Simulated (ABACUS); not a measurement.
The system is LaGaO3.

```
CELL_PARAMETERS angstrom
3.91346 0.00000 0.00000
0.00000 3.91346 0.00000
0.00000 0.00000 3.91346
ATOMIC_POSITIONS crystal
La 0.50000 0.50000 0.50000
Ga 0.00000 0.00000 0.00000
O 0.50000 0.00000 0.00000
O 0.00000 0.00000 0.50000
O 0.00000 0.50000 0.00000
```

The cell comes from a database or a generator and needn't be the stable form of this composition.

```yaml
Program: ABACUS 3.10.1
Task: single point
Functional: PBE
Potentials_or_basis: PseudoDojo NC SR 0.4.1 PBE standard
Cutoff: 1510 eV
Density_cutoff: 6041 eV
Basis: plane waves
k_mesh: 7 × 7 × 7
Occupations: fermi-dirac, width 0.05 eV
Spin: no spin polarisation
```

On this cell: pressure -0.3 GPa; largest force zero by symmetry; band gap on the k mesh 3.44 eV, indirect (least direct gap 3.63 eV).

The same run follows on a disturbed copy (atoms moved at random, drawn with an rms of 0.05 Å):

```
La Ga O
1.0
     3.91346    0.00000    0.00000
     0.00000    3.91346    0.00000
     0.00000    0.00000    3.91346
La Ga O
1 1 3
Direct
  0.50649 0.50496 0.50316
  0.00176 0.00611 0.00260
  0.48973 0.00427 0.00053
  0.99497 0.99375 0.49393
  0.00105 0.50069 0.99862
```

What changes?

The energy moves by +5.8 meV/atom; pressure 0.0 GPa; largest force 0.838 eV/Å; band gap on the k mesh 3.44 eV, indirect (least direct gap 3.63 eV).

Forces in eV/Å, atoms in the order of the input:
```
La  -0.044  0.055 -0.009
Ga  -0.440 -0.244 -0.348
O    0.829 -0.030 -0.113
O   -0.153  0.037  0.570
O   -0.192  0.182 -0.101
```

Stress tensor (GPa, compression positive):
```
 0.24 -0.01 -0.04
-0.01 -0.10 -0.02
-0.04 -0.02 -0.08
```

Caveats: there are fewer bands than atomic start orbitals, so a level may be missed at k points of high symmetry; spin-orbit coupling is left out, which moves the levels of the heavy elements; an odd mesh through Γ misses points on the zone boundary, where band edges often lie.

Of two timed runs behind this (PBE single point; inputs of 5 atoms), the shorter took 13 s of wall time and the longer 1.7 min, on 4 MPI ranks of AMD EPYC 9R45 (Zen 5). Launch command: `OMP_NUM_THREADS=1 mpirun -np 4 abacus > log`. The hosts were shared with other jobs, which can slow a run.
